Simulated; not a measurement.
The system is Cr.

```xyz
1
Lattice="-1.4844 1.4844 1.4844 1.4844 -1.4844 1.4844 1.4844 1.4844 -1.4844" Properties=species:S:1:pos:R:3 pbc="T T T"
Cr    0.0000    0.0000    0.0000
```

Below is the output of the program for this cell. Logs are shortened: lines on timing, memory, paths and dates and some standing lists are left out, and cuts for length are marked.

```text
Warning: RAYON_NUM_THREADS=2 ignored (pool sized by the plan → 2); use --threads N
LAPW: plane waves up to 8.593 Å⁻¹, error target 1.0e-3 eV per atom; small_component_spin mean_spin; Cr in spheres of 1.286 Å, 14 of its electrons in bands, Dirac shells [] (how accurate: hamiltonian.pseudopotentials.lapw.basis_error, Limitations)
Engine: dft, x86_64-unknown-linux-gnu
Pseudopotentials: kind: all_electron
Pseudopotential: Cr, LAPW, valence charge 14, lapw/all_electron/scalar/gaussian/Cr, Koelling and Harmon's equation, gaussian nucleus
Functional definition: PBEsol
  exchange = pbesol_x
  correlation = pbesol_c
Crystal: 1 atoms, lattice volume = 13.084 Å³
Basis set: ecut = 281.3378490138858 eV, 141 PW (Γ), exchange–correlation at level 2
Bands: 13, of which v1, the nominal top of the filled ones, is band 7 counted from 1 (6 counted from 0)
Symmetry: 48 space group operations
Space group: Im-3m (ITA 229), of the structure as read, at distance tolerance 2.4e-5 Å
Magnetic group: BNS 229.140 (UNI 1642), of the structure as read, at distance tolerance 2.4e-5 Å
k-points: 72 of 1728
Non-local potential: Cr, projectors of the file, none
Initial density: superposition of atomic densities (chi_scale 0.1, normalization cell)
Starting moments: Σ|m| = 3 μB on 1 of 1 site
Initial wavefunctions: plane waves of lowest kinetic energy (no species holds an atomic orbital)
Functional: x = pbesol(κ = 0.804, μ = 0.12345679012345678), c = pbesol(β = 0.046)
iter 1 solved again at ethr=1.63e-3 eV; its pass at ethr=1.00e-1 eV (dr2=2.28e-1 eV) is discarded
SCF iter   1: F=—  HF=-28567.228099 eV  |F-HF|=—  |Δ(HF+E_count)|=         —  Δρ=1.31e-1 (↑1.31e-1 ↓1.07e-1)  dr2=2.29e-1  dr2_m=1.62e0  M=0.269 μB ∫|m|=0.270 μB  β_m=0.30  ethr=1.63e-3  ⟨swp⟩=2.1  Hψ=12353  notcnv=0
Mixer restart at iter 1: flushing history
[... 14 lines left out ...]
NSCF: frozen V_eff on 51 k-points
SCF converged after 10 iterations
Magnetization: 0.0000 μB (7.0000 up, 7.0000 down)
Absolute magnetization: 0.0000 μB (∫|ρ↑−ρ↓|)
Spin contamination: 0.0000 ħ² per cell (⟨S²⟩ above its minimum at these occupations)
Per-site moments (μB) at R_I (Å): [(-6.106306571496134e-8, 1.2855711122847113)]
Free energy (F): -28567.039792 eV
Harris-Foulkes:  -28567.039792 eV  (|F-HF|=3.64e-12)
Internal energy: -28567.033481 eV  (E = F + TS)
E sigma→0 (E₀):  -28567.036636 eV
Entropy (-TS):   -0.006311 eV (-6.311 meV/atom)
Fermi energy:    17.059341 eV
--- Per-component energies (eV) ---
  E_band       = -174.297781
  E_kinetic    = 28888.440940
  E_xc         = -1296.990159
  E_electrostatic = -56158.484262  (all electrons and nuclei)
  E_smearing   = -0.006311  (= −TS)
  E_closure    = 0.000000  (closes the sum)
  E_atoms      = -28556.990232  (free atoms, spherical and without spin; not in F)
  Σ components = -28567.039792   (vs F -28567.039792, Δ=0.00e0)
  Basis errors (estimates in eV, not in F): energy 2.2e-4 per atom: plane waves 1.8e-4 (9.4e-5 summed), levels above the bands 8.9e-139, relativity 4.6e-9, radial functions 3.8e-5, core shells 2.9e-8; eigenvalues (radial functions only) 1.9e-6; not estimated: angular momenta, meshes, grids; target (lapw.basis_error) 1.0e-3; muffin-tin radii Cr 1.286 Å
--- Forces (eV/Å), atoms counted from 1 ---
  atom   1  Cr    -0.00000000     0.00000000     0.00000000
  max |Σ_I F_I| component: 8.87e-31 eV/Å
--- Stress (GPa, compression-positive) ---
      -32.282572       0.000000       0.000000
        0.000000     -32.282572      -0.000000
        0.000000      -0.000000     -32.282572
  P = ⅓ Tr σ = -32.2826 GPa (-322.826 kbar)
--- Band table (eV; the first three rows and the last of 144) ---
  k-point 0 ↑: bands = ["-54.5135", "-25.5675", "-25.5675", "-25.5675", "9.6544", "16.3531", "16.3531", "16.3531", "18.0795", "18.0795", "38.3867", "38.3867", "38.3867"]
  k-point 1 ↑: bands = ["-54.5050", "-25.6108", "-25.5813", "-25.5677", "9.9267", "16.2556", "16.3343", "16.5280", "17.9777", "18.0869", "37.4906", "38.2139", "38.4877"]
  k-point 2 ↑: bands = ["-54.4816", "-25.7280", "-25.6187", "-25.5681", "10.6983", "15.9972", "16.2254", "17.0264", "17.8132", "18.1144", "35.2653", "37.3534", "38.7308"]
  k-point 71 ↓: bands = ["-54.2937", "-26.0060", "-26.0060", "-26.0060", "13.4582", "13.4582", "19.2068", "19.2068", "19.2068", "26.5720", "26.5720", "26.5720", "32.7527"]
```

Task: What input gives this log?

Result: Band structure with PBEsol, collinear spin, ferromagnetic start. The files as run (others can give the same):

input.yaml
```yaml
crystal:
  lattice:
    - [-1.4844496776, 1.4844496776, 1.4844496776]
    - [1.4844496776, -1.4844496776, 1.4844496776]
    - [1.4844496776, 1.4844496776, -1.4844496776]
  atoms:
    - { symbol: Cr, position: [0.0, 0.0, 0.0], spin: 3.0 }
kpoints:
  mp_grid: { grid: [12, 12, 12] }
  band_path:
    path:
      - [0.0, 0.0, 0.0]
      - [0.5, -0.5, 0.5]
      - [0.0, 0.0, 0.5]
      - [0.0, 0.0, 0.0]
      - [0.25, 0.25, 0.25]
      - [0.5, -0.5, 0.5]
    npoints: 10
scf:
  occupations: { method: fermi_dirac, width: 0.05 }
hamiltonian:
  xc: pbesol
  pseudopotentials: { kind: all_electron, lapw: { basis_error: 0.001 } }
magnetization:
  spin_polarized: true
output:
  forces: true
  stress: true
  eigenvalues: true
```

Potentials or basis: all-electron LAPW, scalar-relativistic.
Launch:
```console
$ dft run input.yaml --threads 2 --pin off --max-ram 6144MiB --backend cpu --events-out ev --progress --plain --runs-dir out
```

Caveat: the starting moments collapsed, and a magnetic state may lie lower; the pressure on the cell as given is tens of GPa; the starting moments weren't kept.

A run of the PBEsol band structure behind this took 12 s of wall time on 2 threads of AMD EPYC 7R43 (Zen 3), with a peak memory of 0.37 GiB. The host was shared with other jobs. The program was a development build.
